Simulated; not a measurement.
A crystal relaxed with r2SCAN+rVV10 has space group P3m1 (No. 156) and a = 3.731 Å, c = 6.027 Å.

```tsv
atom	site	x	y	z
Xx	1c	0.6667	0.3333	0.0128
Se	1b	0.3333	0.6667	0.7441
S	1a	0.0000	0.0000	0.2431
```

The r2SCAN gap is indirect, 0.93 eV (Γ to L), below the direct gap of 1.57 eV at Γ. The HSE06 gap is indirect, 1.31 eV (Γ to L), below the direct gap of 2.04 eV at Γ. Meshes: r2SCAN 12×12×4, HSE06 6×6×4. r2SCAN's ε∞ is 11.4 along x and y, 5.6 along z.

Problem. Which element is Xx?
A. Ti
B. Sn
C. Zr
D. Hf

Solution. C. Xx is Zr: ZrSeS (P3m1) from a database structure. Around Zr lie 3 S at 2.56 Å and 3 Se at 2.69 Å; around Se lie 3 Zr at 2.69 Å; around S lie 3 Zr at 2.56 Å.

(Simulation; spin polarisation is off.)

The runs are scalar-relativistic, without spin-orbit coupling.

The meshes of the hybrids are coarse, so their gaps aren't converged to the digits shown.

Time and hardware: 8 timed runs behind this (inputs of 3 atoms) took 7.1 s to 4.2 min of wall time each (median 57 s), on 2 threads of Arm Neoverse V2. The hosts were shared, so the times are rough. The program was a development build.
